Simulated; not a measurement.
**CsHS2O7: field gradients at two levels of theory**

Cell: a computed structure from the Materials Project (it need not be an observed phase), atoms as given.

Space group P-1 (No. 2); a = 5.5248, b = 8.2110, c = 8.8984 Å, α = 94.37°, β = 101.95°, γ = 105.79°.

| site | Wyckoff | site symmetry | x | y | z |
| --- | --- | --- | --- | --- | --- |
| Cs | 2i | 1 | 0.8039 | 0.1913 | 0.8631 |
| H | 2i | 1 | 0.1813 | 0.3821 | 0.3519 |
| S5 | 2i | 1 | 0.5215 | 0.3626 | 0.1865 |
| S7 | 2i | 1 | 0.8435 | 0.1916 | 0.3844 |
| O9 | 2i | 1 | 0.6129 | 0.2806 | 0.3535 |
| O11 | 2i | 1 | 0.8431 | 0.0966 | 0.2413 |
| O13 | 2i | 1 | 0.8000 | 0.1065 | 0.5151 |
| O15 | 2i | 1 | 0.0928 | 0.3443 | 0.4395 |
| O17 | 2i | 1 | 0.3591 | 0.4571 | 0.2416 |
| O19 | 2i | 1 | 0.7583 | 0.4674 | 0.1558 |
| O21 | 2i | 1 | 0.3801 | 0.2137 | 0.0717 |

One atom of each set is listed.

First run. Computed with an electronic-structure code: DFT, PBE, plane waves and PAW, scalar-relativistic, 420 eV cutoff, Γ-centred 4×3×3 k-points, Fermi–Dirac smearing 0.02 eV.

| site | V_zz (10²¹ V/m²) | η |
| --- | --- | --- |
| Cs | -2.93 | 0.73 |
| H | 2.22 | 0.14 |
| S5 | 7.85 | 0.16 |
| S7 | -6.64 | 0.67 |
| O9 | 16.59 | 0.76 |
| O11 | 12.14 | 0.04 |
| O13 | 12.25 | 0.07 |
| O15 | 14.92 | 0.70 |
| O17 | 13.21 | 0.35 |
| O19 | 12.62 | 0.29 |
| O21 | 12.60 | 0.26 |

Second run. The same atoms and settings, except that the functional is r2SCAN and the cutoff is 500 eV.

**Question.** Given the first result, estimate the second.

**Answer.** 

| site | V_zz | η | change of V_zz |
| --- | --- | --- | --- |
| Cs | -3.16 | 0.64 | -0.23 |
| H | 2.12 | 0.16 | -0.10 |
| S5 | 8.60 | 0.15 | +0.75 |
| S7 | -7.15 | 0.68 | -0.51 |
| O9 | 17.12 | 0.77 | +0.53 |
| O11 | 12.59 | 0.04 | +0.45 |
| O13 | 12.71 | 0.06 | +0.46 |
| O15 | 15.37 | 0.70 | +0.45 |
| O17 | 13.69 | 0.34 | +0.48 |
| O19 | 13.04 | 0.30 | +0.42 |
| O21 | 13.08 | 0.27 | +0.48 |

The largest change of V_zz is on S5, from 7.85 to 8.60. In per cent, |V_zz| changes by +8 on Cs, -5 on H, +8 to +10 on S, +3 to +4 on O (all sites that start above 0.5).

Without spin–orbit coupling (the program notes it for Cs) the gradients can shift by some per cent, and by up to a factor of two, as the program warns.
For the first run: The largest force is 0.4 eV/Å, so the atoms aren't at the calculated equilibrium and relaxing them would move these values.
For the second run: The largest force is 0.6 eV/Å, so the atoms aren't at the calculated equilibrium and relaxing them would move these values.

Of two timed runs behind this (inputs of 22 atoms), the shorter took 82 s of wall time and the longer 2.7 min, on one thread of Arm Neoverse V1. Launch command: `dft run input.yaml --threads 1 --pin off --max-ram 2560MiB --backend cpu --events-out ev --progress --plain --runs-dir out`. The hosts were shared with other jobs. The program was a development build.
